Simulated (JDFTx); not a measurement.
# In2Au (Fm-3m) in JDFTx: equation of state

Aim: energy against volume of In2Au in PBEsol, for its equilibrium volume and stiffness.

All numbers are computed with JDFTx 1.7.0 (patched build); they aren't measurements. Logs are shortened: lines on timing, memory, paths and dates and some standing lists are left out, and cuts for length are marked. The log counts tension as positive stress, the text compression.

### Step 1. Starting point

The structure is cubic, space group Fm-3m (No. 225). The conventional cell has a = 6.502 Å, b = 6.502 Å, c = 6.502 Å, α = 90.00°, β = 90.00°, γ = 90.00°. Around Au (site symmetry m-3m) lie 8 In at 2.82 Å. In (site symmetry -43m) has 4 Au at 2.82 Å as nearest neighbours.

### Step 2. Equation of state, PBEsol, 21.53 Å³/atom (volume scaled by 0.94)

In2Au.in reads:

```
lattice \
    0.0000000000     6.0180868975     6.0180868975 \
    6.0180868975     0.0000000000     6.0180868975 \
    6.0180868975     6.0180868975     0.0000000000
coords-type Lattice
ion Au     0.0000000000     0.0000000000     0.0000000000 1
ion In     0.7500000000     0.7500000000     0.7500000000 1
ion In     0.2500000000     0.2500000000     0.2500000000 1

ion-species pseudo/Au.upf
ion-species pseudo/In.upf
elec-cutoff 38 304
elec-ex-corr gga-PBEsol
kpoint-folding 7 7 7
elec-smearing Fermi 0.0018374661
elec-n-bands 30
electronic-SCF nIterations 100 energyDiffThreshold 1e-09
electronic-minimize nIterations 30 energyDiffThreshold 1e-7
forces-output-coords Cartesian

dump-name run.$VAR
dump End Ecomponents EigStats BandEigs Kpoints Forces Stress
```

Potentials or basis: PseudoDojo-SR-PBEsol-0.4.1-standard with smoothed tails.

Run with:

```bash
$ jdftx -c 1 -i In2Au.in -o In2Au.out
```

Output:

```text
*************** JDFTx 1.7.0 (patched build) ***************

[... 9 lines left out ...]
---------- Initializing the Grid ----------
R =
[            0      6.01809      6.01809  ]
[      6.01809            0      6.01809  ]
[      6.01809      6.01809            0  ]
unit cell volume = 435.919
G =
[  -0.522025   0.522025   0.522025  ]
[   0.522025  -0.522025   0.522025  ]
[   0.522025   0.522025  -0.522025  ]
Minimum fftbox size, Smin = [  68  68  68  ]
Chosen fftbox size, S = [  70  70  70  ]

---------- Initializing tighter grid for wavefunction operations ----------
R =
[            0      6.01809      6.01809  ]
[      6.01809            0      6.01809  ]
[      6.01809      6.01809            0  ]
unit cell volume = 435.919
G =
[  -0.522025   0.522025   0.522025  ]
[   0.522025  -0.522025   0.522025  ]
[   0.522025   0.522025  -0.522025  ]
Minimum fftbox size, Smin = [  48  48  48  ]
Chosen fftbox size, S = [  48  48  48  ]

---------- Exchange Correlation functional ----------
Initalized PBEsol GGA exchange.
Initalized PBEsol GGA correlation.

---------- Setting up pseudopotentials ----------
Width of ionic core gaussian charges (only for fluid interactions / plotting) set to 0

Reading pseudopotential file 'pseudo/Au.upf':
  'Au' pseudopotential, 'PBESOL' functional
  Generated using ONCVPSP code by D. R. Hamann
  19 valence electrons, 4 orbitals, 7 projectors, 1001 radial grid points, with lMax = 3
    5S    l: 0   occupation:  2.0   eigenvalue: -3.985004
    5P    l: 1   occupation:  6.0   eigenvalue: -2.197789
    5D    l: 2   occupation: 10.0   eigenvalue: -0.253637
    6S    l: 0   occupation:  1.0   eigenvalue: -0.213166
  Core radius for overlap checks: 1.57 bohrs.

Reading pseudopotential file 'pseudo/In.upf':
  'In' pseudopotential, 'PBESOL' functional
  Generated using ONCVPSP code by D. R. Hamann
  13 valence electrons, 3 orbitals, 6 projectors, 1001 radial grid points, with lMax = 2
    4D    l: 2   occupation: 10.0   eigenvalue: -0.683211
    5S    l: 0   occupation:  2.0   eigenvalue: -0.303394
    5P    l: 1   occupation:  1.0   eigenvalue: -0.092565
  Core radius for overlap checks: 2.17 bohrs.

Initialized 2 species with 3 total atoms.

Folded 1 k-points by 7x7x7 to 343 k-points.

---------- Setting up k-points, bands, fillings ----------
Reduced to 20 k-points under symmetry.
Computing the number of bands and number of electrons
Calculating initial fillings.
nElectrons:  45.000000   nBands: 30   nStates: 20

----- Setting up reduced wavefunction bases (one per k-point) -----
average nbasis = 4876.574 , ideal nbasis = 4877.247

---------- Setting up ewald sum ----------
Optimum gaussian width for ewald sums = 2.554703 bohr.
Real space sum over 1331 unit cells with max indices [  5  5  5  ]
Reciprocal space sum over 3375 terms with max indices [  7  7  7  ]

---------- Allocating electronic variables ----------
Initializing wave functions:  linear combination of atomic orbitals
Note: number of bands (30) exceeds available atomic orbitals (28)
Au pseudo-atom occupations:   s ( 2 1 )  p ( 6 )  d ( 10 )
In pseudo-atom occupations:   s ( 2 )  p ( 1 )  d ( 10 )
	FillingsUpdate:  mu: +0.542948899  nElectrons: 45.000000
LCAOMinimize: Iter:   0  F: -251.1717054436079763  |grad|_K:  2.902e-03  alpha:  1.000e+00
	FillingsUpdate:  mu: +0.545879511  nElectrons: 45.000000
LCAOMinimize: Iter:   1  F: -251.1962409792355402  |grad|_K:  4.678e-04  alpha:  4.805e-01  linmin:  2.534e-01  cgtest: -1.202e+00
LCAOMinimize: 	Bad step direction: g.d > 0.
[... 10 lines of inner loops ...]
LCAOMinimize: Iter:   5  F: -251.1971528723765346  |grad|_K:  5.976e-07  alpha:  4.387e-01  linmin:  1.790e-03  cgtest: -9.600e-03
	FillingsUpdate:  mu: +0.545221877  nElectrons: 45.000000
LCAOMinimize: Iter:   6  F: -251.1971528752324900  |grad|_K:  3.172e-08  alpha:  8.897e-01  linmin:  2.112e-06  cgtest:  1.173e-02
LCAOMinimize: Converged (|Delta F|<1.000000e-06 for 2 iters).

-------- Electronic minimization -----------
Will mix electronic density at each iteration.
	FillingsUpdate:  mu: +0.545221877  nElectrons: 45.000000
	FillingsUpdate:  mu: +0.523219830  nElectrons: 45.000000
SCF: Cycle:  0   F: -251.294086712241437   dF: -9.693e-02   |Residual|: 6.240e-02   |deigs|: 1.705e-01
	FillingsUpdate:  mu: +0.522957587  nElectrons: 45.000000
SCF: Cycle:  1   F: -251.296445361229559   dF: -2.359e-03   |Residual|: 3.474e-02   |deigs|: 7.179e-03
	FillingsUpdate:  mu: +0.523109728  nElectrons: 45.000000
SCF: Cycle:  2   F: -251.296904209388686   dF: -4.588e-04   |Residual|: 9.893e-03   |deigs|: 4.362e-03
	FillingsUpdate:  mu: +0.523678389  nElectrons: 45.000000
SCF: Cycle:  3   F: -251.296976640976112   dF: -7.243e-05   |Residual|: 4.186e-03   |deigs|: 1.780e-03
	FillingsUpdate:  mu: +0.523900139  nElectrons: 45.000000
SCF: Cycle:  4   F: -251.296987734317582   dF: -1.109e-05   |Residual|: 2.200e-03   |deigs|: 5.508e-04
	FillingsUpdate:  mu: +0.523834282  nElectrons: 45.000000
SCF: Cycle:  5   F: -251.296992156595479   dF: -4.422e-06   |Residual|: 1.252e-03   |deigs|: 4.830e-04
	FillingsUpdate:  mu: +0.523966051  nElectrons: 45.000000
SCF: Cycle:  6   F: -251.296995171724774   dF: -3.015e-06   |Residual|: 3.688e-04   |deigs|: 2.890e-04
	FillingsUpdate:  mu: +0.523966565  nElectrons: 45.000000
SCF: Cycle:  7   F: -251.296996236888077   dF: -1.065e-06   |Residual|: 2.086e-04   |deigs|: 2.884e-05
	FillingsUpdate:  mu: +0.523963635  nElectrons: 45.000000
SCF: Cycle:  8   F: -251.296996906131000   dF: -6.692e-07   |Residual|: 1.089e-04   |deigs|: 2.834e-05
	FillingsUpdate:  mu: +0.523969460  nElectrons: 45.000000
SCF: Cycle:  9   F: -251.296997181531140   dF: -2.754e-07   |Residual|: 6.665e-05   |deigs|: 2.359e-05
	FillingsUpdate:  mu: +0.523969794  nElectrons: 45.000000
SCF: Cycle: 10   F: -251.296997360609453   dF: -1.791e-07   |Residual|: 3.673e-05   |deigs|: 1.149e-05
	FillingsUpdate:  mu: +0.523969226  nElectrons: 45.000000
SCF: Cycle: 11   F: -251.296997447476855   dF: -8.687e-08   |Residual|: 2.327e-05   |deigs|: 5.445e-06
	FillingsUpdate:  mu: +0.523968920  nElectrons: 45.000000
SCF: Cycle: 12   F: -251.296997488332465   dF: -4.086e-08   |Residual|: 5.393e-06   |deigs|: 4.704e-06
	FillingsUpdate:  mu: +0.523968622  nElectrons: 45.000000
SCF: Cycle: 13   F: -251.296997506977505   dF: -1.865e-08   |Residual|: 6.149e-06   |deigs|: 2.897e-06
	FillingsUpdate:  mu: +0.523968701  nElectrons: 45.000000
SCF: Cycle: 14   F: -251.296997516882783   dF: -9.905e-09   |Residual|: 3.166e-06   |deigs|: 3.429e-06
	FillingsUpdate:  mu: +0.523968686  nElectrons: 45.000000
SCF: Cycle: 15   F: -251.296997520382632   dF: -3.500e-09   |Residual|: 3.085e-06   |deigs|: 1.502e-06
	FillingsUpdate:  mu: +0.523968703  nElectrons: 45.000000
SCF: Cycle: 16   F: -251.296997522645114   dF: -2.262e-09   |Residual|: 3.318e-06   |deigs|: 1.928e-06
	FillingsUpdate:  mu: +0.523968714  nElectrons: 45.000000
SCF: Cycle: 17   F: -251.296997523280567   dF: -6.355e-10   |Residual|: 3.031e-06   |deigs|: 1.258e-06
	FillingsUpdate:  mu: +0.523968705  nElectrons: 45.000000
SCF: Cycle: 18   F: -251.296997523713173   dF: -4.326e-10   |Residual|: 3.442e-06   |deigs|: 1.807e-06
SCF: Converged (|Delta E|<1.000000e-09 for 2 iters).

Setting wave functions to eigenvectors of Hamiltonian

# Stress tensor in Cartesian coordinates [Eh/a0^3]:
[ -0.000241444            0            0  ]
[            0 -0.000241444            0  ]
[            0            0 -0.000241444  ]

# Ionic positions in lattice coordinates:
ion Au   0.000000000000000   0.000000000000000   0.000000000000000 1
ion In   0.750000000000000   0.750000000000000   0.750000000000000 1
ion In   0.250000000000000   0.250000000000000   0.250000000000000 1

# Forces in Cartesian coordinates:
force Au  -0.000000000000000   0.000000000000000   0.000000000000000 1
force In  -0.000000000000000  -0.000000000000000   0.000000000000000 1
force In   0.000000000000000   0.000000000000000  -0.000000000000000 1

# Energy components:
   Eewald =     -181.3475410717789487
       EH =       64.4716811536920744
     Eloc =     -197.3351076651136680
      Enl =      -27.0119523501965375
      Exc =      -64.8757196727202938
 Exc_core =       28.7434898583574281
       KE =      126.0584805336488330
-------------------------------------
     Etot =     -251.2966692141110912
       TS =        0.0003283096020688
-------------------------------------
        F =     -251.2969975237131735

IonicMinimize: Iter:   0  F: -251.296997523713173  |grad|_K:  5.358e-36
IonicMinimize: Converged (|grad|_K<1.000000e-04).

#--- Lowdin population analysis ---
# oxidation-state Au +0.661
# oxidation-state In -0.263 -0.263

Dumping 'run.eigStats' ...
	eMin: -3.405943 at state 0 ( [ +0.000000 +0.000000 +0.000000 ] spin 0 )
	HOMO: +0.521753 at state 14 ( [ +0.000000 +0.428571 +0.428571 ] spin 0 )
	mu  : +0.523969
	LUMO: +0.525057 at state 10 ( [ +0.000000 +0.285714 +0.285714 ] spin 0 )
	eMax: +0.938746 at state 18 ( [ +0.142857 +0.428571 -0.428571 ] spin 0 )
	HOMO-LUMO gap: +0.003303
	Optical gap  : +0.030107 at state 10 ( [ +0.000000 +0.285714 +0.285714 ] spin 0 )
Done!
```

Wall time 88 s (1 thread of Intel Xeon 6975P-C (Granite Rapids), shared host); peak memory 0.2 GiB.

What came out:

* Free energy: -6838.1397 eV
* Pressure: 7.1 GPa
* Band gap on the k mesh: none (metal or under the smearing width)
* Loewdin charges: Au +0.66; In -0.26 e

### Step 3. Equation of state, PBEsol, 21.99 Å³/atom (volume scaled by 0.96)

In2Au.in, as its differences from that of step 2:

```diff
@@ -1,5 +1,5 @@
 lattice \
-    0.0000000000     6.0180868975     6.0180868975 \
-    6.0180868975     0.0000000000     6.0180868975 \
-    6.0180868975     6.0180868975     0.0000000000
+    0.0000000000     6.0604691877     6.0604691877 \
+    6.0604691877     0.0000000000     6.0604691877 \
+    6.0604691877     6.0604691877     0.0000000000
 coords-type Lattice
```

Potentials or basis: PseudoDojo-SR-PBEsol-0.4.1-standard with smoothed tails.

Run with:

```bash
$ jdftx -c 1 -i In2Au.in -o In2Au.out
```

Run time: 88 s. Hardware: 1 thread of Intel Xeon 6975P-C (Granite Rapids), shared host; peak memory 0.21 GiB.

The run converged. Its results:

```
Free energy            : -6838.1916 eV
Pressure               : 5.0 GPa
Band gap on the k mesh : none (metal or under the smearing width)
Loewdin charges        : Au +0.65; In -0.26 e
```

### Step 4. Equation of state, PBEsol, 22.45 Å³/atom (volume scaled by 0.98)

In2Au.in, as its differences from that of step 3:

```diff
@@ -1,5 +1,5 @@
 lattice \
-    0.0000000000     6.0604691877     6.0604691877 \
-    6.0604691877     0.0000000000     6.0604691877 \
-    6.0604691877     6.0604691877     0.0000000000
+    0.0000000000     6.1022668476     6.1022668476 \
+    6.1022668476     0.0000000000     6.1022668476 \
+    6.1022668476     6.1022668476     0.0000000000
 coords-type Lattice
```

Run with:

```bash
$ jdftx -c 1 -i In2Au.in -o In2Au.out
```

It took 87 s on 1 thread of Intel Xeon 6975P-C (Granite Rapids), shared host; peak memory 0.22 GiB.

The run converged. Its results:

- Free energy: -6838.2267 eV
- Pressure: 3.2 GPa
- Band gap on the k mesh: none (metal or under the smearing width)
- Loewdin charges: Au +0.64; In -0.25 e

### Step 5. Equation of state, PBEsol, 22.91 Å³/atom

In2Au.in, as its differences from that of step 4:

```diff
@@ -1,5 +1,5 @@
 lattice \
-    0.0000000000     6.1022668476     6.1022668476 \
-    6.1022668476     0.0000000000     6.1022668476 \
-    6.1022668476     6.1022668476     0.0000000000
+    0.0000000000     6.1434996312     6.1434996312 \
+    6.1434996312     0.0000000000     6.1434996312 \
+    6.1434996312     6.1434996312     0.0000000000
 coords-type Lattice
```

Potentials or basis: PseudoDojo-SR-PBEsol-0.4.1-standard with smoothed tails.

Run with:

```bash
$ jdftx -c 1 -i In2Au.in -o In2Au.out
```

Output:

```text
*************** JDFTx 1.7.0 (patched build) ***************

[... 9 lines left out ...]
---------- Initializing the Grid ----------
R =
[            0       6.1435       6.1435  ]
[       6.1435            0       6.1435  ]
[       6.1435       6.1435            0  ]
unit cell volume = 463.743
G =
[  -0.511369   0.511369   0.511369  ]
[   0.511369  -0.511369   0.511369  ]
[   0.511369   0.511369  -0.511369  ]
Minimum fftbox size, Smin = [  72  72  72  ]
Chosen fftbox size, S = [  72  72  72  ]

---------- Initializing tighter grid for wavefunction operations ----------
R =
[            0       6.1435       6.1435  ]
[       6.1435            0       6.1435  ]
[       6.1435       6.1435            0  ]
unit cell volume = 463.743
G =
[  -0.511369   0.511369   0.511369  ]
[   0.511369  -0.511369   0.511369  ]
[   0.511369   0.511369  -0.511369  ]
Minimum fftbox size, Smin = [  52  52  52  ]
Chosen fftbox size, S = [  54  54  54  ]

---------- Exchange Correlation functional ----------
Initalized PBEsol GGA exchange.
Initalized PBEsol GGA correlation.

---------- Setting up pseudopotentials ----------
Width of ionic core gaussian charges (only for fluid interactions / plotting) set to 0

Reading pseudopotential file 'pseudo/Au.upf':
  'Au' pseudopotential, 'PBESOL' functional
  Generated using ONCVPSP code by D. R. Hamann
[... 76 lines left out ...]
SCF: Cycle: 11   F: -251.300958051843338   dF: -7.113e-08   |Residual|: 3.962e-06   |deigs|: 4.062e-06
	FillingsUpdate:  mu: +0.480620353  nElectrons: 45.000000
SCF: Cycle: 12   F: -251.300958076287998   dF: -2.444e-08   |Residual|: 2.662e-06   |deigs|: 2.234e-06
	FillingsUpdate:  mu: +0.480620223  nElectrons: 45.000000
SCF: Cycle: 13   F: -251.300958089160474   dF: -1.287e-08   |Residual|: 1.853e-06   |deigs|: 3.124e-06
	FillingsUpdate:  mu: +0.480620276  nElectrons: 45.000000
SCF: Cycle: 14   F: -251.300958093559160   dF: -4.399e-09   |Residual|: 4.961e-07   |deigs|: 1.730e-06
	FillingsUpdate:  mu: +0.480620275  nElectrons: 45.000000
SCF: Cycle: 15   F: -251.300958095955338   dF: -2.396e-09   |Residual|: 3.714e-07   |deigs|: 1.066e-06
	FillingsUpdate:  mu: +0.480620268  nElectrons: 45.000000
SCF: Cycle: 16   F: -251.300958096796506   dF: -8.412e-10   |Residual|: 3.477e-07   |deigs|: 4.874e-07
	FillingsUpdate:  mu: +0.480620269  nElectrons: 45.000000
SCF: Cycle: 17   F: -251.300958097177642   dF: -3.811e-10   |Residual|: 5.060e-07   |deigs|: 7.206e-07
SCF: Converged (|Delta E|<1.000000e-09 for 2 iters).

Setting wave functions to eigenvectors of Hamiltonian

# Stress tensor in Cartesian coordinates [Eh/a0^3]:
[ -5.60363e-05            0            0  ]
[            0 -5.60363e-05            0  ]
[            0            0 -5.60363e-05  ]

# Ionic positions in lattice coordinates:
ion Au   0.000000000000000   0.000000000000000   0.000000000000000 1
ion In   0.750000000000000   0.750000000000000   0.750000000000000 1
ion In   0.250000000000000   0.250000000000000   0.250000000000000 1

# Forces in Cartesian coordinates:
force Au   0.000000000000000   0.000000000000000  -0.000000000000000 1
force In   0.000000000000000   0.000000000000000  -0.000000000000000 1
force In  -0.000000000000000   0.000000000000000  -0.000000000000000 1

# Energy components:
   Eewald =     -177.6455320800179720
       EH =       66.6014515657281265
     Eloc =     -203.1284479204332172
      Enl =      -27.0399336492480202
      Exc =      -64.8197982410389670
 Exc_core =       28.7434889798240896
       KE =      125.9883397050096647
-------------------------------------
     Etot =     -251.3004316401763276
       TS =        0.0005264570013278
-------------------------------------
        F =     -251.3009580971776415

IonicMinimize: Iter:   0  F: -251.300958097177642  |grad|_K:  4.138e-36
IonicMinimize: Converged (|grad|_K<1.000000e-04).

#--- Lowdin population analysis ---
# oxidation-state Au +0.626
# oxidation-state In -0.246 -0.246

Dumping 'run.eigStats' ...
	eMin: -3.438508 at state 9 ( [ +0.000000 +0.142857 -0.142857 ] spin 0 )
	HOMO: +0.479902 at state 6 ( [ +0.000000 +0.142857 +0.428571 ] spin 0 )
	mu  : +0.480620
	LUMO: +0.481407 at state 13 ( [ +0.000000 +0.285714 -0.285714 ] spin 0 )
	eMax: +0.880639 at state 18 ( [ +0.142857 +0.428571 -0.428571 ] spin 0 )
	HOMO-LUMO gap: +0.001505
	Optical gap  : +0.053454 at state 7 ( [ +0.000000 +0.142857 -0.428571 ] spin 0 )
Done!
```

It took 2 min on 1 thread of Intel Xeon 6975P-C (Granite Rapids), shared host; peak memory 0.22 GiB.

Results:

- Free energy: -6838.2474 eV
- Pressure: 1.6 GPa
- Band gap on the k mesh: none (metal or under the smearing width)
- Loewdin charges: Au +0.63; In -0.25 e

### Step 6. Equation of state, PBEsol, 23.36 Å³/atom (volume scaled by 1.02)

In2Au.in, as its differences from that of step 5:

```diff
@@ -1,5 +1,5 @@
 lattice \
-    0.0000000000     6.1434996312     6.1434996312 \
-    6.1434996312     0.0000000000     6.1434996312 \
-    6.1434996312     6.1434996312     0.0000000000
+    0.0000000000     6.1841862449     6.1841862449 \
+    6.1841862449     0.0000000000     6.1841862449 \
+    6.1841862449     6.1841862449     0.0000000000
 coords-type Lattice
```

Potentials or basis: PseudoDojo-SR-PBEsol-0.4.1-standard with smoothed tails.

Run with:

```bash
$ jdftx -c 1 -i In2Au.in -o In2Au.out
```

Run time: 2.1 min. Hardware: 1 thread of Intel Xeon 6975P-C (Granite Rapids), shared host; peak memory 0.22 GiB.

The run converged. Its results:

```yaml
Free_energy: -6838.2561 eV
Pressure: 0.4 GPa
Band_gap_on_the_k_mesh: none (metal or under the smearing width)
Loewdin_charges: Au +0.61; In -0.24 e
```

### Step 7. Equation of state, PBEsol, 23.82 Å³/atom (volume scaled by 1.04)

In2Au.in, as its differences from that of step 6:

```diff
@@ -1,5 +1,5 @@
 lattice \
-    0.0000000000     6.1841862449     6.1841862449 \
-    6.1841862449     0.0000000000     6.1841862449 \
-    6.1841862449     6.1841862449     0.0000000000
+    0.0000000000     6.2243444236     6.2243444236 \
+    6.2243444236     0.0000000000     6.2243444236 \
+    6.2243444236     6.2243444236     0.0000000000
 coords-type Lattice
```

Run with:

```bash
$ jdftx -c 1 -i In2Au.in -o In2Au.out
```

Run time: 2 min. Hardware: 1 thread of Intel Xeon 6975P-C (Granite Rapids), shared host; peak memory 0.22 GiB.

Results (log left out):

| Quantity | Value |
| --- | --- |
| Free energy | -6838.2541 eV |
| Pressure | -0.8 GPa |
| Band gap on the k mesh | none (metal or under the smearing width) |
| Loewdin charges | Au +0.60; In -0.23 e |

### Step 8. Equation of state, PBEsol, 24.28 Å³/atom (volume scaled by 1.06)

In2Au.in, as its differences from that of step 7:

```diff
@@ -1,5 +1,5 @@
 lattice \
-    0.0000000000     6.2243444236     6.2243444236 \
-    6.2243444236     0.0000000000     6.2243444236 \
-    6.2243444236     6.2243444236     0.0000000000
+    0.0000000000     6.2639909985     6.2639909985 \
+    6.2639909985     0.0000000000     6.2639909985 \
+    6.2639909985     6.2639909985     0.0000000000
 coords-type Lattice
```

Run with:

```bash
$ jdftx -c 1 -i In2Au.in -o In2Au.out
```

Run time: 2.1 min. Hardware: 1 thread of Intel Xeon 6975P-C (Granite Rapids), shared host; peak memory 0.23 GiB.

It converged, with:

- Free energy: -6838.2424 eV
- Pressure: -1.9 GPa
- Band gap on the k mesh: none (metal or under the smearing width)
- Loewdin charges: Au +0.59; In -0.23 e

### Step 9. Equation of state, PBEsol

Potentials or basis: PseudoDojo-SR-PBEsol-0.4.1-standard with smoothed tails.

This step only gathers the single runs of the series.

Results:

```
Equilibrium volume                      : 23.49 Å³/atom
Bulk modulus                            : 61 GPa
Pressure derivative of the bulk modulus : 6.6 (rough: it moves with the points fitted)
```

Energy against volume, from the lowest point:
```tsv
volume (Å³/atom)	energy (meV/atom)
21.532	38.80
21.990	21.49
22.448	9.77
22.907	2.87
23.365	0.00
23.823	0.65
24.281	4.55
```

Spin-orbit coupling is left out, which matters for the levels of Au. Zero-point motion and thermal expansion aren't in these numbers.
